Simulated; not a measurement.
Structure: CaZnF4 (started from an entry of an open crystallographic database), at its r2SCAN minimum. The symmetry is I4_1/a (No. 88, tetragonal); a = 5.257 Å, c = 10.987 Å in the conventional setting, 12.65 Å³ an atom. Around Ca lie 8 F at 2.32–2.37 Å; around Zn lie 4 F at 1.93 Å; around F lie 1 Zn at 1.93 Å and 2 Ca at 2.32–2.37 Å.

```
Ca Zn F
1.0
    -2.62829    2.62829    5.49360
     2.62829   -2.62829    5.49360
     2.62829    2.62829   -5.49360
Ca Zn F
2 2 8
Cartesian
  0.0000 0.0000 5.4936
  2.6283 0.0000 2.7468
  0.0000 0.0000 0.0000
  0.0000 2.6283 2.7468
  1.3643 0.9433 0.9808
  1.6849 1.3643 -1.7660
  1.2640 1.6849 6.4744
  0.9433 1.2640 3.7276
  1.2640 -0.9433 7.2596
  0.9433 3.8923 -0.9808
  1.3643 3.5716 1.7660
  1.6849 -1.2640 4.5128
```

3 runs of the program on this cell differ in the functional (and in the settings that go with it). Levels are in eV from each run's valence top; v1 is the last filled band, c1 the first empty one.

Run A, mean stress -0.1 GPa (compression positive):
```tsv
point	v2	v1	c1	c2
Γ	-0.15	0.00	10.66	14.60
X	-0.24	-0.24	13.28	13.28
P	-0.26	-0.26	13.30	13.30
N	-0.22	-0.13	12.55	13.24
```

Run B, mean stress +4.6 GPa (compression positive):
```tsv
point	v2	v1	c1	c2
Γ	-0.03	0.00	5.39	8.81
X	-0.15	-0.15	7.62	7.62
P	-0.15	-0.15	7.62	7.62
N	-0.15	-0.05	7.06	7.66
```

Run C, mean stress +1.9 GPa (compression positive):
```tsv
point	v2	v1	c1	c2
Γ	-0.10	0.00	7.76	11.47
X	-0.21	-0.21	10.21	10.21
P	-0.22	-0.22	10.22	10.22
N	-0.20	-0.10	9.55	10.22
```

Q: Match the runs to PBE, HSE06, DDH-PBE0.

A: A is DDH-PBE0, B is PBE, C is HSE06. In order of the gap: PBE 5.39, HSE06 7.76, DDH-PBE0 10.66 eV.

The values are computed, spin-unpolarised, and not measurements.

The program warns that its thresholds are loose for a hybrid's stress.

The meshes of the hybrids are coarse, so their gaps aren't converged to the digits shown.

Timing: 6 timed runs behind this (inputs of 12 atoms; 1 unconverged or failed) lasted 31 s to 8.6 min of wall time each (median 3.3 min), on 4 threads of Arm Neoverse N1. For example: PBE band structure, 31 s; PBE relaxation, 91 s; r2SCAN relaxation, 2.7 min; HSE06 single point, 6.1 min. Launch command: `dft run input.yaml --threads 4 --pin off --max-ram 7372MiB --backend cpu --events-out ev --progress --plain --runs-dir out`. This isn't a like-for-like benchmark. The hosts were shared, so the times are rough. The program was a development build.
